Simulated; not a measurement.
ScCd: course of a relaxation

Level of theory: DFT PBE, scalar-relativistic, plane waves, PAW. Run with 420 eV cutoff, 12×12×12 k-mesh, Gaussian smearing of 0.10 eV, no spin polarisation.

What was changed: uniaxial strain along a, with b, c and atoms relaxed: -1.0 %.

Input:

```yaml
crystal:
  lattice:
    - [3.507523199, 0.0, 0.0]
    - [0.0, 3.5518101081, 0.0]
    - [0.0, 0.0, 3.5518101081]
  atoms:
    - { symbol: Sc, position: [0.5, 0.5, 0.5] }
    - { symbol: Cd, position: [0.0, 0.0, 0.0] }
basis:
  ecutwfc: 420
kpoints:
  mp_grid: { grid: [12, 12, 12] }
hamiltonian:
  xc: pbe
scf:
  occupations: { method: gaussian, width: 0.1 }
output:
  forces: true
  stress: true
  eigenvalues: true
relax:
  adjacent_minimum: "off"
  f_tol: 0.008
  max_steps: 40
  cell: { stress_tol: 0.05, fix: [a, angles] }
```

F is the free energy. Steps run on the plane waves of an earlier cell, but the last one, and at times one on the way, on a freshly chosen basis, so a repeated geometry can differ a little in energy. The held parts of the cell keep their stress, so P needn't end at zero.

Steps:

```csv
step,F − F(1) (eV),largest force component (eV/Å),V (Å³/atom),P (GPa)
1,0.0000,0.000,22.124,0.33
2,0.0000,0.000,22.204,0.08
3,0.0000,0.000,22.187,0.14
4,-0.0001,0.000,22.187,0.14
```

Relaxed structure:

```cif
data_structure
_symmetry_space_group_name_H-M 'P 1'
_symmetry_Int_Tables_number 1
_cell_length_a 3.5075
_cell_length_b 3.5569
_cell_length_c 3.5569
_cell_angle_alpha 90.000
_cell_angle_beta 90.000
_cell_angle_gamma 90.000
_cell_volume 44.37
loop_
_atom_site_label
_atom_site_type_symbol
_atom_site_fract_x
_atom_site_fract_y
_atom_site_fract_z
_atom_site_occupancy
Sc1 Sc 0.50000 0.50000 0.50000 1
Cd1 Cd 0.00000 0.00000 0.00000 1
```

Symmetry: P4/mmm, No. 123, tetragonal system. The conventional cell has a = 3.557 Å, b = 3.557 Å, c = 3.508 Å, α = 90.00°, β = 90.00°, γ = 90.00°. Sc (site symmetry 4/mmm) is surrounded by 8 Cd at 3.07 Å and 6 Sc at 3.51 to 3.56 Å. Around Cd (site symmetry 4/mmm) lie 8 Sc at 3.07 Å and 6 Cd at 3.51 to 3.56 Å.

The run converged. The run took of the order of 30 core-seconds.